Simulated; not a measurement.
**Several inputs for LiNbO3**

Cell: a COD entry, atoms as given.

Space group R-3c:H (No. 167); a = 5.1378, c = 13.4987 Å, γ = 120.00°.

| site | Wyckoff | site symmetry | x | y | z |
| --- | --- | --- | --- | --- | --- |
| Li | 6a | 32 | 0.0000 | 0.0000 | 0.2500 |
| Nb | 6b | -3. | 0.0000 | 0.0000 | 0.0000 |
| O | 18e | .2 | 0.0410 | 0.3333 | 0.0833 |

One atom of each set is listed; the run and its k-mesh use a cell of 10 atoms with edges of 5.39, 5.39, 5.39 Å.

Reference run. The numbers come from a DFT calculation (PBE, plane waves and PAW, scalar-relativistic, 420 eV cutoff, Γ-centred 7×7×7 k-points, Fermi–Dirac smearing 0.02 eV).

It gives V_zz (10²¹ V/m²) O 0.66 (η 0.68), Li 0.27 (η 0.00), among others. Each of these runs changes the input as listed (caps on SCF iterations aside):

A. scf.occupations.method: fermi_dirac → methfessel_paxton; scf.occupations.width: 0.02 → 0.05; total_charge: not typed → 1
B. accuracy: not typed → high; scf.occupations.method: fermi_dirac → cold; scf.occupations.width: 0.02 → 0.3

Question: How does each run end, and how far do the gradients move?

Answer: 

```csv
run,O V_zz (η),Li V_zz (η),"largest change of a gradient tensor, all atoms",note
A,2.36 (0.17),0.22 (0.00),2.46,converged; cell charge +1 on a uniform background; no gap left; on O the largest value lies along another axis; odd number of electrons without spin polarisation
B,0.66 (0.68),0.27 (0.00),0.00,converged
```

Run A moves them most, on O (V_zz from 0.66 to 2.36).

Run A changes scf.occupations, total_charge together, so the table can't tell their shares apart.

On the reference run: At this cell the PBE pressure is 10 GPa, so with PBE the cell would grow if it were relaxed. The entry's cell may itself be off. The values hang on the deposited positions: relaxing the atoms moves V_zz on Nb from 0.047 to 0.22. This high-symmetry form of LiNbO3 is unstable when cold, to polar shifts of Li and Nb. The symmetry of the cell holds that distortion back, wholly or in part, and it would change the field gradients, the more the larger the distortion. Without spin–orbit coupling (the program notes it for Nb) the gradients can shift by some per cent, and by up to a factor of two, as the program warns. With these PAW files V_zz is typically within 2 to 3 % of all-electron values, but misses above 10 % occur on Li.

Cost: 4 timed runs behind this (inputs of 10 atoms) took 5 to 8.9 s of wall time each, on 4 threads of Arm Neoverse V1. Launch command: `dft run input.yaml --threads 4 --pin off --max-ram 8192MiB --backend cpu --events-out ev --progress --plain --runs-dir out`. The hosts were shared, and the program was a development build.
